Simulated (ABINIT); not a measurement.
Crystal: ZrO2.

```
Zr O
1.0
     0.00000    2.54507    2.54507
     2.54507    0.00000    2.54507
     2.54507    2.54507    0.00000
Zr O
1 2
Cartesian
  0.0000 0.0000 0.0000
  3.8176 3.8176 3.8176
  1.2725 1.2725 1.2725
```

Measurements of this composition are mostly on another form, of space group No. 14.

Base run:

| Item | Value |
| --- | --- |
| Program | ABINIT 10.8.3 (patched build) |
| Functional | RPBE |
| Potentials or basis | JTH PAW PBE v2.0 |
| Cutoff | 626 eV |
| k mesh | 9 × 9 × 9 |
| Occupations | fermi-dirac, width 0.05 eV |
| Spin | no spin polarisation |

Its results: band gap on the k mesh 3.45 eV, indirect (least direct gap 3.93 eV); pressure 7.7 GPa.

**Question.** After a change of settings the same cell gave: band gap on the k mesh 3.35 eV, indirect (least direct gap 3.84 eV); pressure -3.9 GPa. Which change was it?
A. functional from RPBE to PBE; k mesh from 9 × 9 × 9 to 5 × 5 × 5
B. functional from RPBE to WC
C. functional from RPBE to SOGGA
D. functional from RPBE to LDA; potentials or basis from JTH PAW PBE v2.0 to JTH PAW LDA v2.0

**Answer.** B.

WC binds more tightly than RPBE, so the same cell stands under less pressure.

Caveats: the PAW data sets were made with another functional, which shifts forces and pressure a little.

Run times: 6 timed runs behind this (inputs of 3 atoms) needed 8.4 to 61 s of wall time each (median 48 s), on one thread of Arm Neoverse V2. Of these: PBE single point, 8.4 s; LDA band structure, 47 s; WC band structure, 50 s; RPBE band structure, 50 s; SOGGA band structure, 61 s. The times give a sense of scale, and aren't a controlled comparison. The hosts were shared, so the times are rough.
